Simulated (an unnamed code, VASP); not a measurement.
## TiB: VASP beside the unnamed code

INCAR

```
ALGO = Fast
EDIFF = 1E-6
EDIFFG = -0.02
ENCUT = 600
GGA = PE
IBRION = 2
ISIF = 3
ISMEAR = 0
LASPH = True
LCHARG = False
LREAL = False
LWAVE = False
NELM = 100
NSW = 70
PREC = Accurate
SIGMA = 0.1
```

File KPOINTS:

```
k-points
0
Gamma
  20 20 20
```

The input POSCAR:

```
TiB
1.0
    0.0000000000      2.4798362119      2.4798362119
    2.4798362119      0.0000000000      2.4798362119
    2.4798362119      2.4798362119      0.0000000000
Ti B
1 1
Direct
    0.7500000000      0.7500000000      0.7500000000
    0.0000000000      0.0000000000      0.0000000000
```

Input for the unnamed code:

```yaml
crystal:
  lattice:
    - [0.0, 2.4798362119, 2.4798362119]
    - [2.4798362119, 0.0, 2.4798362119]
    - [2.4798362119, 2.4798362119, 0.0]
  atoms:
    - { symbol: Ti, position: [0.75, 0.75, 0.75] }
    - { symbol: B, position: [0.0, 0.0, 0.0] }
basis:
  ecutwfc: 420
kpoints:
  mp_grid: { grid: [20, 20, 20] }
hamiltonian:
  xc: pbe
scf:
  occupations: { method: gaussian, width: 0.1 }
output:
  forces: true
  stress: true
  eigenvalues: true
relax:
  adjacent_minimum: "off"
  f_tol: 0.02
  max_steps: 50
  cell: { stress_tol: 0.1 }
```

Alike in both runs: task relaxation of cell and atoms; functional PBE; k mesh 20 × 20 × 20; occupations gaussian, width 0.1 eV; no spin polarisation.

```csv
,VASP,unnamed code
version,VASP 6.6.1,unnamed code
potentials or method,"VASP PAW PBE potentials, release 64 (Ti_sv, B)","scalar-relativistic, plane waves, PAW"
plane-wave cutoff (eV),600,420
valence electrons in the cell,15,15
```

|  | VASP | unnamed code | unnamed code less VASP |
| --- | --- | --- | --- |
| gap on the k mesh at the Fermi level, each at its own relaxed structure (eV) | none | none | - |
| relaxed volume (Å³/atom) | 15.25 | 15.25 | 0.000 |
| relaxed cell length with the largest relative difference (Å) | 3.507 | 3.507 | 0.0000 |

A gap of «none» marks a metal or a gap that the smearing closes.

Caveats: the relaxation stopped at its first step, so nothing moved.

Run times:

|  | VASP | unnamed code |
| --- | --- | --- |
| wall time | not given | 69 s |
| run on | 1 core | 1 thread |
| processor | AMD EPYC 9R45 (Zen 5) | Intel Xeon at 2.5 GHz (Skylake/Cascade Lake) |
| launch command | `mpirun -np 1 vasp_std > vasp.out` | `dft run input.yaml --threads 1 --pin off --max-ram 2560MiB --backend cpu --events-out ev --progress --plain --runs-dir out` |

Each time is that of a single run on a shared host, so it is rough. The unnamed code's time covers its whole relaxation, of 2 steps. The unnamed code was a development build. These times show the scale of the cost.
